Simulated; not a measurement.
# Relaxing ZnHgTe₂

Level of theory: DFT PBE, scalar-relativistic, plane waves, PAW. Cutoff 420 eV, Γ-centred k mesh, Gaussian smearing, no spin polarisation in the final step.

The start is a database structure of ZnHgTe₂, space group P-4m2 (No. 115).

```xyz
4
Lattice="4.4731 0.0000 0.0000 0.0000 4.4731 0.0000 0.0000 0.0000 6.3801" Properties=species:S:1:pos:R:3 pbc="T T T"
Zn    2.2365    2.2365    3.1900
Hg    0.0000    0.0000    0.0000
Te    0.0000    2.2365    1.7372
Te    2.2365    0.0000    4.6429
```

Steps on the 8×8×6 mesh (4 atoms). 4 of 5 steps are shown, and the free energy counts from the last. Trial steps that were taken back and renewals of the plane-wave basis can be among the rows.

| step | ΔF (meV/atom) | V (Å³/atom) | P (GPa) | largest force component (eV/Å) |
| --- | --- | --- | --- | --- |
| 1 | 4.2 | 31.91 | 1.32 | 0.022 |
| 2 | 1.0 | 33.38 | -0.47 | 0.033 |
| 3 | 0.3 | 32.99 | -0.02 | 0.011 |
| 5 | 0.0 | 32.96 | 0.00 | 0.004 |

A final relaxation ran on a 10×10×8 mesh. The relaxed crystal, P-4m2 (No. 115):

```cif
data_structure
_symmetry_space_group_name_H-M 'P-4m2'
_symmetry_Int_Tables_number 115
_cell_length_a 4.5205
_cell_length_b 4.5205
_cell_length_c 6.4523
_cell_angle_alpha 90.000
_cell_angle_beta 90.000
_cell_angle_gamma 90.000
_cell_volume 131.85
loop_
_atom_site_label
_atom_site_type_symbol
_atom_site_symmetry_multiplicity
_atom_site_Wyckoff_symbol
_atom_site_fract_x
_atom_site_fract_y
_atom_site_fract_z
_atom_site_occupancy
Zn1 Zn 1 c 0.50000 0.50000 0.50000 1
Hg1 Hg 1 a 0.00000 0.00000 0.00000 1
Te1 Te 2 g 0.00000 0.50000 0.27161 1
```

```yaml
Volume_per_atom: 32.96 Å³
Density: 6.56 g/cm³
Energy_over_the_elements: -0.31 eV/atom
Gap_on_the_10×10×8_mesh: 0 eV (a metal)
```

Formation energies are uncorrected and refer to the elements' standard structures at the same level.

The final run used a 10×10×8 mesh on its 4-atom cell and 0.10 eV smearing. For metals, differences of a few meV/atom aren't resolved. Spin–orbit coupling is left out.

Symmetry constrained the relaxation, so the result can be a saddle point.

Closed-shell ions balance this formula, and semilocal functionals make gaps too small, so «metal» can mean here that the functional has closed a real gap.

Cost: 3 runs of about 2.3 core-minutes in all, on Intel Xeon 6975P-C (Granite Rapids) (shared hosts).